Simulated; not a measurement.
Property card for KNbO₃

Method: DFT PBE, scalar-relativistic, plane waves, PAW.

Cutoff 420 eV; k points 8×8×8 on the computed 5-atom cell (Γ-centred); Gaussian smearing, width 0.02 eV; no spin polarisation.

The structure is relaxed at this level of theory with its symmetry kept. Whether it is the stable form of this composition wasn't checked.

```xyz
5
Lattice="3.9820 0.0000 0.0000 0.0000 2.8970 2.9154 0.0000 -2.8970 2.9154" Properties=species:S:1:pos:R:3 pbc="T T T"
K     1.9910    0.0000    2.8599
Nb    0.0000    0.0000    0.0362
O     1.9910    0.0000    5.6178
O     0.0000    1.4832    4.1745
O     0.0000   -1.4832    4.1745
```

(1) Formation energy from the elements' standard states (uncorrected)?

(2) Kohn–Sham band gap?

(3) Löwdin character of the top 1 eV of the valence band?

(4) Löwdin character of the lowest 1 eV of the conduction band?

(5) Bader charges (e)?

Answers

(1) -2.525 eV/atom.

(2) 2.24 eV.

(3) O 2p 97 %.

(4) Nb 4d 78 %, O 2p 19 %.

(5) K (1 in the cell) 0.83, Nb (1 in the cell) 2.70, O (1 in the cell) -1.20, O (2 in the cell) -1.17.

Run times: 4 timed runs behind this took 4.4 s to 1.9 min of wall time each, on one thread (processor not recorded). For example: PBE single point, 1.9 min. The program was a development build.
